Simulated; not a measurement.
A plane-wave DFT run (scalar-relativistic PAW potentials unless the input names others): input and command.

```yaml
crystal:
  lattice:
    - [4.6915474132, 0.0, 0.0]
    - [0.0, 4.6915474132, 0.0]
    - [0.0, 0.0, 13.5430938821]
  atoms:
    - { symbol: In, position: [0.0, 0.0, 0.0014764659] }
    - { symbol: In, position: [0.5, 0.5, 0.2488668137] }
    - { symbol: Sb, position: [0.0, 0.5, 0.1275207988] }
    - { symbol: Sb, position: [0.5, 0.0, 0.3753834196] }
    - { symbol: Sb, position: [0.0, 0.0, 0.4996165804] }
    - { symbol: Sb, position: [0.5, 0.5, 0.7474792012] }
    - { symbol: In, position: [0.0, 0.5, 0.6261331863] }
    - { symbol: In, position: [0.5, 0.0, 0.8735235341] }
basis:
  ecutwfc: "400 K"
kpoints:
  mp_grid: { grid: [12, 12, 6] }
hamiltonian:
  xc: pbe
scf:
  occupations: { method: gaussian, width: 0.1 }
  max_iter: 80
output:
  forces: true
  eigenvalues: true
  stress: true
```

```bash
dft run input.yaml --threads 2 --pin off --max-ram 5120MiB --backend cpu --events-out ev --progress --plain --runs-dir out
```

Q: What is wrong with this input?

A: The program refuses it, because of a cutoff in the wrong unit (basis.ecutwfc: 420 → "400 K"). With the sound run's settings it is accepted.

Abridged log:
```
Error: inconsistent input (basis.ecutwfc, kpoints): the smallest per-k basis holds n_pw = 0 plane waves (k-point 2, counted from 0 among those solved) but the deck needs at least 57 band(s) per channel, and no run solves more bands than the smallest per-k basis has plane waves; raise basis.ecutwfc until the smallest per-k basis, which caps the automatic band count, holds at least 57 plane waves
```